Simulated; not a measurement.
# VGaTe₂O₈: 69Ga NMR of the central transition

Cell: a refined structure from the COD, its atoms then relaxed with PBE in this cell.

Space group P2_1/c (No. 14); a = 7.9198, b = 4.9169, c = 17.7590 Å, β = 112.61°.

| site | Wyckoff | site symmetry | x | y | z |
| --- | --- | --- | --- | --- | --- |
| V | 4e | 1 | 0.7196 | 0.7192 | 0.0723 |
| Ga | 4e | 1 | 0.0149 | 0.2329 | 0.1753 |
| Te9 | 4e | 1 | 0.3389 | 0.7504 | 0.2796 |
| Te13 | 4e | 1 | 0.2056 | 0.6622 | 0.0680 |
| O17 | 4e | 1 | 0.2451 | 0.0552 | 0.2108 |
| O21 | 4e | 1 | 0.0325 | 0.4019 | 0.0746 |
| O25 | 4e | 1 | 0.7731 | 0.4315 | 0.1391 |
| O29 | 4e | 1 | 0.8945 | 0.0579 | 0.2485 |
| O33 | 4e | 1 | 0.9011 | 0.9324 | 0.0955 |
| O37 | 4e | 1 | 0.3727 | 0.5831 | 0.1789 |
| O41 | 4e | 1 | 0.3413 | 0.4001 | 0.0312 |
| O45 | 4e | 1 | 0.5512 | 0.8803 | 0.0838 |

One atom of each set is listed.

All values are calculated (DFT, PBE, plane waves and PAW, scalar-relativistic, 420 eV cutoff, Γ-centred 3×4×2 k-points, Fermi–Dirac smearing 0.02 eV), not measured.

69Ga has I = 3/2 and Q = 171.0 mb (Pyykkö 2018); at 7.05 T its Larmor frequency is ν₀ = 72.2 MHz. Only the quadrupole interaction is simulated: positions count from each site's isotropic chemical shift, and shift anisotropy, dipolar and J coupling are left out.

Simulated pattern of one Ga site (static powder, Gaussian broadening 20 kHz):

| offset (kHz) | height |
| --- | --- |
| -568.8 | 0 |
| -540.3 | 2 |
| -511.9 | 27 |
| -483.5 | 37 |
| -455.1 | 38 |
| -426.7 | 40 |
| -398.2 | 41 |
| -369.8 | 43 |
| -341.4 | 45 |
| -313.0 | 48 |
| -284.6 | 51 |
| -256.1 | 54 |
| -227.7 | 59 |
| -199.3 | 65 |
| -170.9 | 76 |
| -142.5 | 98 |
| -114.0 | 85 |
| -85.6 | 74 |
| -57.2 | 70 |
| -28.8 | 69 |
| -0.4 | 69 |
| 28.1 | 64 |
| 56.5 | 63 |
| 84.9 | 81 |
| 113.3 | 100 |
| 141.7 | 49 |
| 170.2 | 41 |
| 198.6 | 37 |
| 227.0 | 34 |
| 255.4 | 24 |
| 283.8 | 1 |
| 312.3 | 0 |

Question: Which |C_Q| and η does the pattern imply?

Answer: The pattern spans 784 kHz before broadening and its centre of gravity is at -110 kHz, which fixes P_Q; the places of the horns and steps fix η. That gives P_Q = 17.8 MHz, |C_Q| = 16.9 MHz and η = 0.58. The sign of C_Q can't be read from the pattern.

At Ga V_zz points along its shortest bond, to O (within 6°).

The relaxation (8 steps) took 7.2 min of wall time (28 min of CPU time) and 4.3 GiB at its peak, on 4 threads of Arm Neoverse V1 (aarch64; 8 cores open to the job, memory cap 8.0 GiB, no GPU), a shared host with a load of 0.4 a core.
